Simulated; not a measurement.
## ScCuS$_{2}$ in the program, settings compared

input.yaml:

```yaml
crystal:
  lattice:
    - [3.69928236, 0.0, 0.0]
    - [-1.84964118, 3.20366988, 0.0]
    - [0.0, 0.0, 6.04243533]
  atoms:
    - { symbol: S, position: [0.3333, 0.6667, 0.776] }
    - { symbol: S, position: [0.6667, 0.3333, 0.2542] }
    - { symbol: Cu, position: [0.3333, 0.6667, 0.4126] }
    - { symbol: Sc, position: [0.0, 0.0, 0.0] }
  symmetry: { tolerance: 0.0003 }
kpoints:
  mp_grid: { grid: [6, 6, 3], shift: [0, 0, 0] }
magnetization:
  spin_polarized: false
scf:
  occupations: { method: fermi_dirac }
hamiltonian:
  pseudopotentials: { kind: paw }
  xc: r2scan
basis:
  ecutwfc: 500
output:
  forces: true
  stress: true
  eigenvalues: true
relax:
  max_steps: 40
  cell: {}
```

The command:

```bash
dft run input.yaml --threads 1 --pin off --max-ram 2560MiB --backend cpu --events-out ev --progress --plain --runs-dir out
```

Origin of the cell: a database entry, scaled a little.

The smearing width isn't typed, so it takes its default of 0.1 eV.

Output of this run (shortened):

```
SCF iter   1: F=—  HF=-10589.433473 eV  Δρ=2.62e-2  dr2=4.42e-1  dr2_τ=2.15e-2
SCF iter   2: F=—  HF=-10589.474244 eV  Δρ=2.00e-2  dr2=1.71e-1  dr2_τ=3.60e-3
SCF iter   3: F=—  HF=-10589.430907 eV  Δρ=6.90e-3  dr2=3.41e-2  dr2_τ=2.21e-4
SCF iter   4: F=—  HF=-10589.426591 eV  Δρ=1.34e-3  dr2=8.04e-4  dr2_τ=7.61e-5
SCF iter   5: F=—  HF=-10589.426930 eV  Δρ=5.77e-4  dr2=2.76e-4  dr2_τ=6.49e-6
SCF iter   6: F=—  HF=-10589.426984 eV  Δρ=4.11e-4  dr2=1.44e-4  dr2_τ=4.86e-6
SCF iter   7: F=—  HF=-10589.426962 eV  Δρ=6.39e-5  dr2=5.71e-6  dr2_τ=6.73e-8
SCF iter   8: F=—  HF=-10589.426963 eV  Δρ=1.38e-5  dr2=3.04e-7  dr2_τ=1.09e-8
SCF iter   9: F=—  HF=-10589.426963 eV  Δρ=1.35e-5  dr2=1.51e-7  dr2_τ=1.62e-9
SCF iter  10: F=-10589.426963 eV  HF=-10589.426963 eV  Δρ=1.03e-6  dr2=1.23e-9  dr2_τ=3.42e-11
relax step   1: F+E_penalty+E_count = -10589.426963 eV  Δ(F+E_penalty+E_count) = +0.000e0 eV  max|allowed force component| = 4.046e-1 eV/Å  Δτ_max = 0.0000 Å  P = +1.482 GPa  Ω = 71.611 Å³  ( […]
relax step   2: F+E_penalty+E_count = -10589.440375 eV  Δ(F+E_penalty+E_count) = -1.341e-2 eV  max|allowed force component| = 3.168e-1 eV/Å  Δτ_max = 0.0248 Å  P = -0.125 GPa  Ω = 72.661 Å³ […]
relax step   3: F+E_penalty+E_count = -10589.446771 eV  Δ(F+E_penalty+E_count) = -6.396e-3 eV  max|allowed force component| = 1.585e-1 eV/Å  Δτ_max = 0.0208 Å  P = -0.291 GPa  Ω = 72.713 Å³ […]
relax step   4: F+E_penalty+E_count = -10589.446809 eV  Δ(F+E_penalty+E_count) = -3.824e-5 eV  max|allowed force component| = 1.042e-1 eV/Å  Δτ_max = 0.0300 Å  P = +0.545 GPa  Ω = 71.960 Å³ […]
relax step   5: F+E_penalty+E_count = -10589.449657 eV  Δ(F+E_penalty+E_count) = -2.886e-3 eV  max|allowed force component| = 2.788e-2 eV/Å  Δτ_max = 0.0178 Å  P = -0.043 GPa  Ω = 72.484 Å³ […]
relax step   6: F+E_penalty+E_count = -10589.449806 eV  Δ(F+E_penalty+E_count) = -1.496e-4 eV  max|allowed force component| = 3.976e-3 eV/Å  Δτ_max = 0.0059 Å  P = +0.011 GPa  Ω = 72.416 Å³ […]
relax step   7: F+E_penalty+E_count = -10589.450087 eV  Δ(F+E_penalty+E_count) = -2.804e-4 eV  max|allowed force component| = 3.996e-3 eV/Å  Δτ_max = 0.0000 Å  P = +0.014 GPa  Ω = 72.416 Å³  stress off target by 2.33e-2 GPa […]
SCF 7 converged in 8 iterations: F = -10589.450087 eV  dr2 = 2.93e-12
basis re-selected at this cell: Δ(F+E_penalty+E_count) = -2.804e-4 eV, ΔP = +0.003 GPa vs the last step (what re-selecting the basis moved, of the pressure what is left beyond the Pulay corre […]
SCF converged after 8 iterations
Free energy (F): -10589.450087 eV
Harris-Foulkes:  -10589.450087 eV  (|F-HF|=3.64e-12)
Internal energy: -10589.449631 eV  (E = F + TS)
E sigma→0 (E₀):  -10589.449859 eV
Entropy (-TS):   -0.000456 eV (-0.114 meV/atom)
Fermi energy:    9.765097 eV
--- Per-component energies (eV) ---
  E_band       = -677.510101
  E_kinetic    = 777.961990
  E_local      = -6949.426133  (includes V_loc(G=0)·N_el)
  E_nonlocal   = 539.171565
  E_hartree    = 3010.055692
  E_xc         = -369.626336
  E_vxc        = -457.697951  (∫ρ·V_xc dr)
  E_paw        = -3867.412036  (= ΣΔE_a)
  E_vpaw       = -634.457698  (= ΣTr[D̂ρ^β])
  E_aug_tail   = 0.000153  (compensation charges beyond the density's cutoff)
  E_vtau       = 26.826709  (kinetic-family band-sum trace: ∫τ·v_τ [+ j·A + Jᵃ·Aᵃ] dr)
  E_ewald      = -3729.415391
  E_core_change = -0.759133  (= ΣΔE_core)
  E_smearing   = -0.000456  (= −TS)
  Σ components = -10589.450087   (vs F -10589.450087, Δ=0.00e0)
--- Forces (eV/Å), atoms counted from 1 ---
  atom   1  S      0.000000     0.000000     0.003193
  atom   2  S      0.000000    -0.000000     0.000889
  atom   3  Cu     0.000000     0.000000    -0.000081
  atom   4  Sc     0.000000     0.000000    -0.003995
  max |Σ_I F_I| component: 5.04e-6 eV/Å
--- Stress (GPa, compression-positive) ---
        0.009429       0.000000      -0.000000
        0.000000       0.009429      -0.000000
       -0.000000      -0.000000       0.023338
  P = ⅓ Tr σ = 0.0141 GPa (0.141 kbar)
--- Relaxed structure (6 steps of the walk, 5 accepted, 1 SCFs on fresh bases) ---
  F+E_penalty+E_count = -10589.450087 eV   max|allowed force component| = 3.996e-3 eV/Å   (the final SCF, on the basis selected at the relaxed cell)
  cell:  # Å, volume = 72.4163 Å³
    - [3.734605, 0.0, 4.820e-19]
    - [-1.867303, 3.234263, -2.410e-19]
    - [7.873e-19, 0.0, 5.995374]
  atoms:
    - { symbol: S, position: [0.333333, 0.666667, 0.778018] }
    - { symbol: S, position: [0.666667, 0.333333, 0.261319] }
    - { symbol: Cu, position: [0.333333, 0.666667, 0.401125] }
    - { symbol: Sc, position: [-8.968e-18, 2.312e-17, 0.002338] }
```

The same input was run again with these changes:

1. `hamiltonian.hubbard` default → { sites: [{ species: Cu, l: d, u_eff: 3.0 }], double_counting: amf }; `scf.occupations.width` default → 0.005; `scf.initial_density.chi_scale` default → 0.1
2. `scf.eigensolver.kind` default → davidson; `basis.precision` default → f64
3. `scf.occupations.method` fermi_dirac → cold; `scf.occupations.width` default → 0.05
4. `basis.ecutwfc` 500 → "58.8 Ry"; `scf.eigensolver.kind` default → davidson

```csv
run,end,SCF iterations,volume (Å³/atom),max force component (eV/Å),moment (μB),ΔE(σ→0) (meV/atom)
base,converged,59,18.10,0.004,–,0
1,converged,68,18.11,0.008,–,–
2,converged,69,18.11,0.009,–,0.00
3,converged,59,18.10,0.004,–,-0.04
4,converged,68,18.11,0.009,–,-1.81
```

Energies are compared only where functional, datasets, charge and starting cell are the same.

Caveats of the base run: the relaxation held the start's symmetry, so the end may be a saddle point.

The base run took 51 s on 1 thread of Intel(R) Xeon(R) 6975P-C (Granite Rapids), on a shared host, peak memory 0.62 GiB, from the program's own first density.
